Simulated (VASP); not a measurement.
Crystal: CeB2Rh3.

```
Ce Rh B
1.0
     5.49900    0.00000    0.00000
    -2.74950    4.76227    0.00000
     0.00000    0.00000    3.08500
Ce Rh B
1 3 2
Direct
  0.00000 0.00000 0.00000
  0.00000 0.50000 0.50000
  0.50000 0.50000 0.50000
  0.50000 0.00000 0.50000
  0.66667 0.33333 0.00000
  0.33333 0.66667 0.00000
```

| Item | Value |
| --- | --- |
| Program | VASP 6.6.1 |
| Task | relaxation of cell and atoms |
| Functional | revPBE |
| Potentials or basis | VASP PAW PBE potentials, release 64 (Ce, Rh_pv, B) |
| Cutoff | 600 eV |
| k mesh | 5 × 5 × 7 |
| Occupations | fermi-dirac, width 0.05 eV |
| Spin | collinear spin, ferromagnetic start |
| Starting moments | [1.0, 0.6, 0.6, 0.6, 0.0, 0.0] μB |

At the start: pressure 2.1 GPa; volume 13.46 Å³/atom.

How do energy, volume and symmetry change on relaxing?

Over 6 steps the energy falls by 2.1 meV/atom and the volume is 13.61 Å³/atom (+1.1 %); space group P6/mmm (No. 191, to 0.05 Å); moment 0.00 μB per cell.

Step by step:
```csv
step,energy change (eV),largest force (eV/Å),pressure (GPa),volume (Å³)
1,0.0000,0.0000,2.10,80.79
2,0.0021,0.0000,-2.88,82.87
3,-0.0072,0.0000,-0.29,81.75
4,-0.0102,0.0000,-0.16,81.73
5,-0.0128,0.0000,0.12,81.67
6,-0.0129,0.0000,0.19,81.66
```

Final structure:
```xyz
6
Lattice="5.4732 0.0000 0.0000 -2.7366 4.7399 0.0000 0.0000 0.0000 3.1478" Properties=species:S:1:pos:R:3 pbc="T T T"
Ce    2.7366    4.7399    0.0000
Rh    4.1049    2.3700    1.5739
Rh    1.3683    2.3700    1.5739
Rh    0.0000    4.7399    1.5739
B     2.7366    1.5800    0.0000
B     0.0000    3.1600    0.0000
```

Caveat: the magnetic or orbital state may not be the lowest; the PAW data sets were made with another functional, which shifts forces and pressure a little; without U or exact exchange the f levels are misplaced, which can close gaps and shift moments and volumes.

Run time: the revPBE cell relaxation behind this (6 atoms in its input) took 12 min of wall time on one MPI rank of Intel Xeon 6975P-C (Granite Rapids). Launch command: `mpirun -np 1 vasp_std > vasp.out`. The host was shared, so the time is rough.
